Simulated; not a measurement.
## Sensitivity of the gradients in Li4H3ClO3 to the input

Cell: a computed structure from the Materials Project (it need not be an observed phase), atoms as given.

```cif
data_Li4H3ClO3
_symmetry_space_group_name_H-M 'P2_1/m'
_symmetry_Int_Tables_number 11
_cell_length_a 5.5116
_cell_length_b 7.5525
_cell_length_c 6.3384
_cell_angle_alpha 90.000
_cell_angle_beta 94.383
_cell_angle_gamma 90.000
loop_
_atom_site_label
_atom_site_type_symbol
_atom_site_symmetry_multiplicity
_atom_site_Wyckoff_symbol
_atom_site_fract_x
_atom_site_fract_y
_atom_site_fract_z
Li1 Li 2 e 0.9281 0.7500 0.0822
Li3 Li 2 e 0.6095 0.7500 0.3317
Li5 Li 4 f 0.3533 0.5155 0.1431
H9 H 2 e 0.1786 0.7500 0.3810
H11 H 4 f 0.1917 0.5358 0.7716
Cl Cl 2 e 0.8218 0.7500 0.6824
O17 O 2 e 0.2517 0.7500 0.2459
O19 O 4 f 0.7106 0.5549 0.1530
```

One atom of each set is listed.

Reference run. Level of theory: DFT, PBE, plane waves and PAW, scalar-relativistic, 420 eV cutoff, Γ-centred 4×3×4 k-points, Fermi–Dirac smearing 0.02 eV.

Q: The input is changed as follows: `total_charge`: not typed → -1; `scf.initial_density.chi_scale`: not typed → 0.3; `basis.ecutrho_ratio`: not typed → 6. What happens to V_zz (10²¹ V/m²) and η?

A: 

```tsv
site	V_zz reference	η reference	V_zz changed	η changed
Li1	0.22	0.26	0.22	0.28
Li3	0.098	0.29	0.098	0.39
Li5	0.19	0.72	0.18	0.75
H9	4.29	0.02	4.18	0.02
H11	4.25	0.00	4.16	0.00
Cl	1.61	0.26	1.84	0.49
O17	13.13	0.05	12.35	0.05
O19	12.82	0.07	12.13	0.06
```

The largest change of V_zz is on O17, from 13.13 to 12.35. In per cent, |V_zz| changes by -3 to -2 on H, -6 to -5 on O (all sites that start above 2). Where |V_zz| stays above 0.1, η moves most on Cl, from 0.26 to 0.49. The changed cell holds a charge of -1 on a uniform background, so it isn't the neutral crystal. It has an odd number of electrons and no spin polarisation, so the extra carrier is shared by both spins and spread out, where a real one carries spin and can localise. At these positions the changed run has forces up to 0.5 eV/Å, so its atoms aren't at their own equilibrium. The gap no longer holds the Fermi energy in the changed run, so its gradients also hang on the k-mesh and the smearing. SCF iterations: 8 and 13.

On the reference run: With these PAW files V_zz is typically within 2 to 3 % of all-electron values, but misses above 10 % occur on Li.

Time and hardware: of two timed runs behind this (inputs of 22 atoms), the shorter needed 34 s of wall time and the longer 42 s, on one thread of Arm Neoverse V1. Launch command: `dft run input.yaml --threads 1 --pin off --max-ram 2560MiB --backend cpu --events-out ev --progress --plain --runs-dir out`. The hosts were shared, and the program was a development build.
